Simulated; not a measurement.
# Sr₂FeCoO₆: competing structures

Method: DFT PBE, scalar-relativistic, plane waves, PAW. All cells share a 420 eV cutoff and Γ-centred k meshes spaced at most 0.3 Å⁻¹ (0.19 for metals, 2π included).

These are static lattice energies at zero pressure. The comparison covers the computed candidates alone. For metals, differences of a few meV/atom aren't resolved. Compounds of this kind are mostly antiferromagnets with correlated d electrons. The runs began with parallel moments and used no Hubbard U, so such a phase can lie too high, and one that is known to be stable (NiO, say) can come out unstable. Magnetic atoms first started from parallel or listed moments, and other orders weren't tried. The functional can misorder magnetic and non-magnetic phases.

```tsv
#	started from	space group	atoms	V (Å³/atom)	ΔE (meV/atom)	gap on mesh (eV)	net m per atom / largest site m (μB)
1	database cell	P4/mmm (No. 123)	10	11.3	0	0.00	0.59 / 2.61
2	database cell	Fm-3m (No. 225)	10	11.3	1	0.00	0.59 / 2.56
```

The first two are tied within the noise. The first: Space group P4/mmm (No. 123), tetragonal, a = 3.824 Å, c = 7.713 Å. Around Sr lie 12 O at 2.70–2.72 Å; Fe has 6 O at 1.89–1.91 Å; Co is coordinated by 6 O at 1.91–1.97 Å; O on Wyckoff site f (2 atoms of the primitive cell) has 2 Fe at 1.91 Å; O on Wyckoff site g (2 atoms of the primitive cell) has 1 Fe at 1.89 Å and 1 Co at 1.97 Å. Its energy against the elements is -1.85 eV/atom. Energies over the elements count from the lowest elemental structures computed at the same level (O₂ as a molecule), with no empirical corrections.

```
Sr Fe Co O
1.0
     3.82438    0.00000    0.00000
     0.00000    3.82438    0.00000
     0.00000    0.00000    7.71251
Sr Fe Co O
2 1 1 6
Direct
  0.50000 0.50000 0.74967
  0.50000 0.50000 0.25033
  0.00000 0.00000 0.00000
  0.00000 0.00000 0.50000
  0.50000 0.00000 0.00000
  0.00000 0.50000 0.00000
  0.00000 0.00000 0.75536
  0.00000 0.00000 0.24464
  0.50000 0.00000 0.50000
  0.00000 0.50000 0.50000
```

The second: Space group Fm-3m (No. 225), cubic, a = 7.668 Å. Sr is coordinated by 12 O at 2.71 Å; around Fe lie 6 O at 1.90 Å; Co has 6 O at 1.93 Å; around O lie 1 Fe at 1.90 Å and 1 Co at 1.93 Å.

Timing: 10 of the runs behind this took 2.9 s to 5.7 min of wall time each (median 35 s), on 1 to 4 threads of various Arm Neoverse and Intel Xeon processors (where recorded). Among them: PBE cell relaxation (5 runs), 12 s to 5.7 min each on 1 to 4 threads; PBE relaxation (2 atoms), 87 s on one thread. Launch command of the longest: `dft run input.yaml --threads 1 --pin off --max-ram 2560MiB --backend cpu --events-out ev --progress --plain --runs-dir out`. The times give a sense of scale, and aren't a controlled comparison. Some hosts were shared, so the times are rough. The program was a development build.
